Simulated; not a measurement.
## LaSe under compression and expansion

```
La Se
1.0
     0.00000    3.02400    3.02400
     3.02400    0.00000    3.02400
     3.02400    3.02400    0.00000
La Se
1 1
Cartesian
  0.0000 0.0000 0.0000
  3.0240 3.0240 3.0240
```

The cell is COD entry 1537354, as deposited and not checked against the literature; nothing was relaxed.

No spin–orbit coupling, which matters for the heavy atoms here.

Methods: DFT, PBE, all-electron LAPW, scalar-relativistic; DFT, PBE, PAW with the program's default frozen-core files, scalar-relativistic.

For LAPW: a Γ-centred 7×7×7 k mesh, Fermi–Dirac smearing of 0.02 eV, basis error target 0.25 meV/atom, no spin polarisation. PAW takes a cutoff of 420 eV at this cell. The runs share mesh, smearing and spin set-up. Plane-wave (PAW) pressures include the program's estimate of the Pulay term.

The cell above is scaled evenly, with fractional coordinates and shape held.

(1) Estimate the equilibrium volume and bulk modulus that full-potential LAPW gives for this fixed shape.

Results:

(1) V0 = 28.49 Å³/atom, B0 = 68 GPa, B0′ = 4.5, from a third-order Birch–Murnaghan fit to these pressures:
| V/V(cell) | V (Å³/atom) | P, LAPW (GPa) | P, PAW (GPa) | free energy over the lowest listed, PAW (meV/atom) |
| --- | --- | --- | --- | --- |
| 0.9500 | 26.271 | 6.66 | 6.63 | 42.3 |
| 0.9750 | 26.962 | 4.26 | 4.24 | 18.9 |
| 1.0000 | 27.653 | 2.17 | 2.15 | 5.3 |
| 1.0250 | 28.345 | 0.34 | 0.33 | 0.0 |
| 1.0500 | 29.036 | -1.25 | -1.27 | 2.1 |

Cost: 10 timed runs behind this (inputs of 2 atoms) took 7.1 to 47 s of wall time each (median 19 s), on one thread (processor not recorded). Launch command: `dft run input.yaml --threads 1 --pin off --max-ram 2048MiB --backend cpu --events-out ev --progress --plain --runs-dir out`. The program was a development build.
